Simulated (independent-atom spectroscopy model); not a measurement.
Simulated survey. Each area is atoms × Dirac-Hartree-Slater cross section × dipole angular factor (unpolarised light) × TPP-2M mean free path, with flat transmission and tabulated elemental binding energies, so there are no chemical shifts. The TPP-2M gap parameter is set to 0, which shortens the paths if the solid is an insulator. Listed are full shells bound by more than 14 eV, with kinetic energy above 150 eV and area above 1 % of the strongest (a doublet is listed only if both partners pass the cuts on binding and kinetic energy, and then whole if its stronger partner passes 1 %); Auger lines and the 2s levels of N, O and F are left out, and shallow levels are bands in real solids. Conditions: photon energy 1253.6 eV, 54.7° between source and analyser; density 5.65 g/cm³.

Problem. Which composition gives this spectrum?

```
binding energy (eV)  relative intensity
               32.6                12.9
               58.7                 6.6
               66.2                21.7
               68.0                11.2
               99.2                 9.0
               99.8                 4.6
              110.8                11.8
              149.7                13.1
              453.8                60.8
              460.2                31.1
              560.9                29.8
              852.7               100.0
              870.0                50.0
             1008.6                23.0
```

In this model the signal per atom, relative to the largest, is 0.608 for the peak at 453.8, 1.00 for the peak at 852.7, 0.131 for the peak at 149.7.

A. Ti₂SiNi₃
B. TiSiNi
C. Ti₄Si₇Ni₄
D. Ti₆Si₇Ni₁₆

Solution. B. Assignments: 32.6 Ti 3p, 58.7 Ti 3s, 66.2 Ni 3p3/2, 68.0 Ni 3p1/2, 99.2 Si 2p3/2, 99.8 Si 2p1/2, 110.8 Ni 3s, 149.7 Si 2s, 453.8 Ti 2p3/2, 460.2 Ti 2p1/2, 560.9 Ti 2s, 852.7 Ni 2p3/2, 870.0 Ni 2p1/2, 1008.6 Ni 2s. Intensity over signal per atom gives Ti 60.8/0.608 ≈ 100, Ni 100.0/1.00 ≈ 100, Si 13.1/0.131 ≈ 100, in the ratio 1 : 1 : 1.
